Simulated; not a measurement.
# Zn: strong compression

Aim: compress Zn (hcp type) step by step, far beyond the usual range, and follow pressure and electronic structure. The runs shown use PAW.

Method: DFT PBE, with the methods named in each step.

## Step 1: The structure to begin with

The structure is hexagonal, space group P6_3/mmc (No. 194). Conventional cell: a = 2.785 Å, b = 2.785 Å, c = 4.512 Å, α = 90.00°, β = 90.00°, γ = 120.00°. Zn (site symmetry -6m2) has 12 Zn at 2.77 to 2.79 Å as nearest neighbours.

Coordinates:

```
Zn
1.0
     2.78508    0.00000    0.00000
    -1.39254    2.41195    0.00000
     0.00000    0.00000    4.51182
Zn
2
Direct
  0.33333 0.66667 0.25000
  0.66667 0.33333 0.75000
```

Whether this phase is the stable one at these pressures isn't tested.

Atoms are numbered in the order of the input: Zn1, Zn2.

## Step 2: Cell relaxed at zero pressure, PAW

Contents of input.yaml:

```yaml
crystal:
  lattice:
    - [2.7850770257, 0.0, 0.0]
    - [-1.3925385129, 2.4119474558, 0.0]
    - [0.0, 0.0, 4.5118247817]
  atoms:
    - { symbol: Zn, position: [0.3333333333, 0.6666666667, 0.25] }
    - { symbol: Zn, position: [0.6666666667, 0.3333333333, 0.75] }
kpoints:
  mp_grid: { grid: [16, 16, 9] }
scf:
  occupations: { method: fermi_dirac, width: 0.05 }
hamiltonian:
  xc: pbe
  pseudopotentials: { kind: paw }
output:
  forces: true
  stress: true
  write_density: true
  write_potential: true
  elf: true
  volumetric_format: npy
relax:
  f_tol: 0.005
  max_steps: 40
  cell: {}
```

On the command line:

```
$ dft run input.yaml --threads 1 --pin off --max-ram 2048MiB --backend cpu --events-out ev --progress --plain --runs-dir out
```

The runs that follow: Volume scaled by 1, PAW; Shape and atoms relaxed at 0.9 of the volume, PAW; Volume scaled by 0.9, PAW; Volume scaled by 0.9, PAW (cutoff 800 eV); Shape and atoms relaxed at 0.8 of the volume, PAW; Volume scaled by 0.8, PAW; Shape and atoms relaxed at 0.7 of the volume, PAW; Volume scaled by 0.7, PAW; Shape and atoms relaxed at 0.6 of the volume, PAW; Volume scaled by 0.6, PAW; Shape and atoms relaxed at 0.5 of the volume, PAW; Volume scaled by 0.5, PAW; Shape and atoms relaxed at 0.4 of the volume, PAW; Volume scaled by 0.4, PAW; Volume scaled by 0.4, PAW (level accurate).

**Question.** What will these runs give? Wanted: PAW pressure at 0.4 of the volume; PAW; fitted bulk modulus at zero pressure.

The runs gave:

| quantity | value |
| --- | --- |
| PAW pressure at 0.4 of the volume | 658.0 GPa |
| PAW (level accurate) pressure at 0.4 of the volume | 658.4 GPa |
| fitted bulk modulus at zero pressure (PAW) | 74 GPa |
| its pressure derivative | 4.85 |

In words: At 0.4 of the starting volume PAW gives 658 GPa. A third-order Birch-Murnaghan curve fits the range only roughly (B₀ = 74 GPa, B′ = 4.85, misfit at most 2.88 GPa). A fit over so wide a range leans to the high pressures, so B₀ can be off by several per cent. No all-electron run checks these rows here, and frozen cores can fail under such compression. The ions are at rest, and the electrons smeared by 0.05 eV.

**Sources of the measured values.**

Zinc: structure, compression and core levels

Zinc is a hexagonal close-packed metal whose cell is stretched along $c$, so that bonding within the basal layers is stronger than between them. The anisotropy shows in the linear thermal expansion at 6.2 GPa, $15\times10^{-6}$ K$^{-1}$ along $a$ and $65\times10^{-6}$ K$^{-1}$ along $c$, from synchrotron diffraction on foil in a diamond-anvil cell with NaCl as medium [1]; the source finds both close to ambient-pressure values [1].

Compression reduces $c/a$. At room temperature the ratio falls to $\sqrt{3}$ near 10 GPa; at 600 K this takes 10.4 GPa [1]. This is the proposed isomorphic change from hcp to hcp′, with no discernible jump in volume [1]. A third-order Birch-Murnaghan fit to room-temperature data spanning both regimes gives $V_0 = 30.6 \pm 0.1$ Å$^3$ for the two-atom cell, $B_0 = 63 \pm 2$ GPa and $B_0' = 5.6 \pm 0.4$ [1]. Thermal expansion makes this volume roughly 2% larger than that of a static lattice, and the bulk modulus correspondingly lower.

Photoemission puts the Zn $2p_{3/2}$ level of a sputtered zinc film at 1021.8 eV [2]. The L$_3$ absorption edge of a 309 nm evaporated film, read at half the slope, lies at 1021.0 eV [4]. The L$_2$ edge from the same spectrum, 1048.0 eV [4], is doubtful: it implies a $2p$ splitting of 27.0 eV, against the usual 23 eV or so.

For ten monolayers of zinc on n-type GaP(100) at 298 K, the $3d$ peak lies at $-10.6 \pm 0.1$ eV relative to the Fermi level, with its spin-orbit components unresolved [3]; this describes a supported overlayer, not bulk zinc.

Sources

[1] "High-pressure high-temperature phase diagram of zinc" (2018, arXiv:1806.09412)
[2] "Zn1−xTex Ovonic Threshold Switching Device Performance and its Correlation to Material Parameters" (2018, doi:10.1038/s41598-018-30207-0)
[3] "Ultrafast time-resolved extreme ultraviolet (XUV) photoelectron spectroscopy of hole transfer in a Zn/n-GaP Schottky junction" (2018, doi:10.1063/1.5046776)
[4] "Demonstration of Near Edge X-ray Absorption Fine Structure Spectroscopy of Transition Metals Using Xe/He Double Stream Gas Puff Target Soft X-ray Source" (2021, doi:10.3390/ma14237337)

Time and hardware: 16 timed runs behind this (inputs of 2 atoms) took 2.9 to 49 s of wall time each (median 6.7 s), on one thread of Arm Neoverse V2. The hosts were shared, so the times are rough. The program was a development build.
